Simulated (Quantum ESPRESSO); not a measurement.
TlBr:

```xyz
2
Lattice="3.9800 0.0000 0.0000 0.0000 3.9800 0.0000 0.0000 0.0000 3.9800" Properties=species:S:1:pos:R:3 pbc="T T T"
Tl    0.0000    0.0000    0.0000
Br    1.9900    1.9900    1.9900
```

Base run:

```yaml
Program: Quantum ESPRESSO 7.5
Functional: BLYP
Potentials_or_basis: SG15 PBE 1.2
Cutoff: 844 eV
Density_cutoff: 3374 eV
k_mesh: 7 × 7 × 7
Occupations: fermi-dirac, width 0.05 eV
Spin: no spin polarisation
```

Its results: pressure 3.5 GPa.

Q: After a change of settings the same cell gave: pressure 0.4 GPa. Which change was it?
A. functional from BLYP to RPBE
B. functional from BLYP to rPW86PBE; dispersion from none to rVV10
C. functional from BLYP to SCAN; k mesh from 7 × 7 × 7 to 5 × 5 × 5
D. functional from BLYP to LDA

A: B.

Caveats: the potentials were made for another functional, which shifts forces and pressure.

Runs at the PBE level aren't shown here.

Cost: 9 timed runs behind this (inputs of 2 atoms) took 87 s to 8.3 min of wall time each (median 1.7 min), on one thread of Intel Xeon Platinum 8259CL (Skylake/Cascade Lake). The hosts were shared, so the times are rough.
